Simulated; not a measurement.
**Al2O3 (Pnnm), a sublattice moved along a line**

The calculation used an electronic-structure code, DFT r2SCAN, scalar-relativistic, plane waves, PAW. Cutoff 500 eV, Γ-centred 6×4×8 k-points, Gaussian smearing of 0.05 eV. No spin polarisation. Energies are free energies at this smearing, counted from the undisturbed cell; pressure is positive in compression.

The undisturbed cell (relaxed at this level; this form isn't the usual structure):

```yaml
crystal:
  lattice:
    - [4.62895, 0.00000, 0.00000]
    - [0.00000, 9.60880, 0.00000]
    - [0.00000, 0.00000, 2.99543]
  atoms:
    - { symbol: Al, position: [0.41496, 0.33080, 0.50000] }
    - { symbol: Al, position: [0.58504, 0.66920, 0.50000] }
    - { symbol: Al, position: [0.91496, 0.16920, 0.00000] }
    - { symbol: Al, position: [0.08504, 0.83080, 0.00000] }
    - { symbol: O, position: [0.73265, 0.22260, 0.50000] }
    - { symbol: O, position: [0.00000, 0.00000, 0.00000] }
    - { symbol: O, position: [0.76735, 0.72260, 0.00000] }
    - { symbol: O, position: [0.23265, 0.27740, 0.00000] }
    - { symbol: O, position: [0.26735, 0.77740, 0.50000] }
    - { symbol: O, position: [0.50000, 0.50000, 0.50000] }
```

Every O atom is moved by x along the Cartesian unit vector (0.470, -0.286, -0.835); the cell and all other atoms stay fixed.

| x (Å) | ΔE (meV/cell) | force along x on the moved atoms (eV/Å) | pressure (GPa) | gap on the mesh (eV) |
| --- | --- | --- | --- | --- |
| -0.1000 | ? | 7.34 | ? | 4.10 |
| -0.0500 | 90.2 | 3.62 | 0.3 | 4.12 |
| 0.0000 | 0.0 | 0.00 | 0.0 | 4.12 |
| 0.0250 | 22.5 | -1.80 | 0.1 | 4.12 |
| 0.0750 | 203.5 | -5.46 | 0.6 | 4.11 |

(1) Give the withheld values.

Answers

(1) ΔE (meV/cell) at x (Å) = -0.1000: 363.4; pressure (GPa) at x (Å) = -0.1000: 1.0.

Time and hardware: 5 of the runs behind this (r2SCAN single point; inputs of 10 atoms) took 21 to 60 s of wall time each (median 47 s), on 2 threads of Arm Neoverse V2 or Intel Xeon Platinum 8259CL (Skylake/Cascade Lake). Launch command: `dft run input.yaml --threads 2 --pin off --max-ram 5120MiB --backend cpu --events-out ev --progress --plain --runs-dir out`. The hosts were shared with other jobs. The program was a development build.
